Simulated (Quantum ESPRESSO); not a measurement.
Runs of Quantum ESPRESSO 7.5 on SbAs. The structure is trigonal, space group R3m (No. 160). Conventional cell: a = 4.065 Å, b = 4.065 Å, c = 11.150 Å, α = 90.00°, β = 90.00°, γ = 120.00°. Around Sb (site symmetry 3m) lie 3 As at 2.73 Å. As (site symmetry 3m) is surrounded by 3 Sb at 2.73 Å. The cell is a database's computed one.

| task | level | potentials or basis | cell | k mesh | cutoff (eV) | SCF threshold | form of the LDA correlation | symmetry | mesh quality | gap on the mesh (eV) | pressure (GPa) | V0 of scaled cells (Å³/atom) | B0 (GPa) | largest force (eV/Å) |
| --- | --- | --- | --- | --- | --- | --- | --- | --- | --- | --- | --- | --- | --- | --- |
| single point | PBEsol | GBRV 1.5 PBEsol | as given | 8 × 8 × 8 | 612 | 4e-10 Ry | - | - | not flagged | none | -1.7 | - | - | 0.13 |
| band structure | PBEsol | GBRV 1.5 PBEsol | as given | 8 × 8 × 8 | 612 | 4e-10 Ry | - | - | not flagged | none | -1.7 | - | - | 0.13 |
| single point | PBEsol | GBRV 1.5 PBEsol | atoms moved at random, drawn with an rms of 0.05 Å | 8 × 8 × 8 | 612 | 4e-10 Ry | - | - | not flagged | none | -1.9 | - | - | 0.35 |
| band structure | LDA | GBRV 1.5 LDA | as given | 8 × 8 × 8 | 612 | 4e-10 Ry | PZ81 | - | not flagged | none | (c) | - | - | (a) |
| equation of state | r2SCAN | SG15 PBE 1.2 | as given | 5 × 5 × 5 | 952 | 1e-08 Ry | - | off | coarse | - | - | 26.35 | (b) | - |
| equation of state | LDA | GBRV 1.5 LDA | as given | 8 × 8 × 8 | 612 | 4e-10 Ry | PZ81 | - | not flagged | - | - | 25.44 | 70 | - |
| band structure | r2SCAN | SG15 PBE 1.2 | as given | 6 × 6 × 6 | 952 | 1e-08 Ry | - | off | coarse | none | -0.4 | - | - | 0.12 |
| equation of state | PBEsol | GBRV 1.5 PBEsol | as given | 8 × 8 × 8 | 612 | 4e-10 Ry | - | - | not flagged | - | - | 25.96 | 66 | - |

Alike in all rows: no spin polarisation; smearing fermi-dirac 0.05 eV.

Task: Fill in the values left out.

Result: (a) 0.03; (b) 65; (c) -3.0.

Caveats: some runs use coarse meshes; spin-orbit coupling is left out, which moves the levels of the heavy elements (some runs); the cell was scaled at fixed shape and fractional positions, which overstates the stiffness of a crystal with free parameters, most of all of layers and chains (some runs); the potentials were made for another functional, which shifts forces and pressure (some runs).

A k mesh can miss the band edges, and the runs leave out spin-orbit coupling on As, Sb.

A gap of «none» marks a metal or a gap under the smearing width.

Wall times with 2 atoms in the input: LDA band structure, 44 s; PBEsol band structure, 44 s; PBEsol single point (2 runs), 26 to 63 s each; LDA equation of state, 2.4 min; PBEsol equation of state, 2.4 min; r2SCAN band structure, 4 min; r2SCAN equation of state, 12 min. They ran on 2 MPI ranks of Arm Neoverse V1 or Arm Neoverse V2. Launch command of the longest: `OMP_NUM_THREADS=1 mpirun -n 2 pw.x -nk 2 -in pw.in > pw.out`. Each time covers all that its run computed. The hosts were shared with other jobs, which can slow a run.
